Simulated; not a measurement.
## CsSn₂Br₅ — coordination and ⁷⁹Br quadrupole coupling

Cell: a Materials Project structure (computed, not necessarily an observed phase), taken as it stands.

Space group I4/mcm (No. 140); a = 8.5529, c = 15.7716 Å.

| site | Wyckoff | site symmetry | x | y | z |
| --- | --- | --- | --- | --- | --- |
| Cs | 4a | 422 | 0.0000 | 0.0000 | 0.2500 |
| Sn | 8h | m.2m | 0.6851 | 0.1851 | 0.0000 |
| Br7 | 16l | ..m | 0.3393 | 0.8393 | 0.6264 |
| Br13 | 4c | 4/m.. | 0.0000 | 0.0000 | 0.5000 |

One atom of each set is listed; the run and its k-mesh use a cell of 16 atoms with edges of 9.94, 9.94, 9.94 Å.

All values are calculated (DFT, PBE, plane waves and PAW (field gradients read without the response of the frozen cores, which leaves them typically 4 to 6 % off), scalar-relativistic, 420 eV cutoff, Γ-centred 5×5×5 k-points, Fermi–Dirac smearing 0.02 eV), not measured.

Q(⁷⁹Br) = 308.7 mb.

(1) Rank these Br sites by |C_Q|, smallest first.
A. Br13: 4 Sn at 3.12 Å
B. Br7: 1 Sn at 2.73 Å

Results:

(1) B (139 MHz, η = 0.07), A (158 MHz, η = 0.00).

An axis of threefold or higher order runs through Br13, so V_zz lies along it and η is zero. At Br7 V_zz points along its bond to Sn (within 3°). Like point charges on the first shell alone (each adding as 1/d³) would give the same order.

Without spin–orbit coupling (the program notes it for Sn) the gradients can shift by some per cent, and by up to a factor of two, as the program warns.

The run behind this (16 atoms in its input) took 51 s of wall time on one thread of Intel Xeon 6975P-C (Granite Rapids). Command: `dft run input.yaml --threads 1 --pin off --max-ram 2560MiB --backend cpu --events-out ev --progress --plain --runs-dir out`. The host was shared, so the time is rough. The program was a development build.
